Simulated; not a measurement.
The system is CuNi.

```
CELL_PARAMETERS angstrom
1.23899 0.71533 4.07152
-1.23899 0.71533 4.07152
0.00000 -1.43066 4.07152
ATOMIC_POSITIONS crystal
Cu 0.00000 0.00000 0.00000
Ni 0.50000 0.50000 0.50000
```

The cell comes from a database or a generator and needn't be the stable form of this composition.

Base run:

* Program: an electronic-structure code
* Functional: LDA
* Potentials or basis: all-electron LAPW, scalar-relativistic
* Cutoff: 317 eV (chosen from the basis error)
* Basis error allowed: 0.001 eV/atom
* k mesh: 12 × 12 × 12
* Occupations: fermi-dirac, width 0.05 eV
* Spin: collinear spin, ferromagnetic start
* Starting moments: [0.6, 1.0] μB

Its results: pressure -8.6 GPa; net moment 0.00 μB per cell.

Problem. The run is repeated on the same cell with these changes: functional from LDA to PBEsol. What comes out?

Solution. Pressure -1.3 GPa; net moment 0.00 μB per cell.

PBEsol binds less tightly than LDA, so the same cell stands under more pressure.

Caveats: the starting moments weren't kept.

Wall-clock times with 2 atoms in the input: LDA band structure, 88 s; PBEsol band structure, 1.8 min. They ran on 2 threads of Intel Xeon at 2.7 GHz. Each time covers all that its run computed. The hosts were shared, so the times are rough. The program was a development build.
